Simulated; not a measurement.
# GdBi: convergence with k mesh

GdBi:

```
Bi Gd
1.0
     0.00000    3.19415    3.19415
     3.19415    0.00000    3.19415
     3.19415    3.19415    0.00000
Bi Gd
1 1
Direct
  0.50000 0.50000 0.50000
  0.00000 0.00000 0.00000
```

The cell is a database's computed one.

| Property | Result |
| --- | --- |
| Program | unnamed code |
| Task | convergence study |
| Functional | r2SCAN |
| Potentials or basis | built-in PAW |
| Cutoff | 500 eV (not typed: the program's choice for these potentials) |
| k mesh | 2 × 2 × 2 |
| Occupations | methfessel-paxton, width 0.1 eV |
| Spin | non-collinear spin, ferromagnetic start, spin-orbit coupling |
| Starting moments | [[0.0, 0.0, 0.0], [4.95, 4.95, 0.0]] μB |

These are the settings of the first run; the series varies k mesh, with any setting tied to it.

Hardware: 2 threads of Intel(R) Xeon(R) 6975P-C (Granite Rapids) (shared host).

| k mesh | energy less the tightest run, at zero smearing (meV/atom) | pressure (GPa) | absolute moment (μB) | SCF cycles | CPU time (s) | peak memory (GiB) |
| --- | --- | --- | --- | --- | --- | --- |
| 2 × 2 × 2 | 435.18 | 0.66 | 7.27 | 29 | 58 | 0.82 |
| 3 × 3 × 3 | 70.82 | -0.49 | 7.35 | 18 | 47 | 0.84 |
| 4 × 4 × 4 | 18.87 | -0.32 | 7.21 | 22 | 56 | 0.9 |
| 5 × 5 × 5 | 4.99 | -0.46 | 7.22 | 23 | 80 | 0.93 |
| 7 × 7 × 7 | 0.24 | -0.58 | 7.22 | 23 | 150 | 1.1 |
| 8 × 8 × 8 | 0.26 | -0.58 | 7.21 | 18 | 180 | 1.2 |
| 10 × 10 × 10 | -0.22 | -0.60 | 7.21 | 23 | 660 | 1.6 |
| 12 × 12 × 12 | 0.00 | -0.59 | 7.21 | 23 | 650 | 2.1 |

Against the tightest run, the energy stays within 1 meV/atom from 7 × 7 × 7 on; the pressure stays within 0.1 GPa from 7 × 7 × 7 on; the absolute moment stays within 0.02 μB from 4 × 4 × 4 on. Meshes of other sizes hit other points, so gaps and Fermi surfaces needn't settle smoothly. The tightest run that finished is the yardstick and may itself not be fully converged.

Caveat, for the tightest run too: the magnetic or orbital state may not be the lowest; without U or exact exchange the f levels are misplaced, which can shift volumes; the PAW data sets come from PBE, with cores solved anew for the run's functional, which leaves a small shift of forces and pressure. The state reached can hang on the start; a lower one may exist.
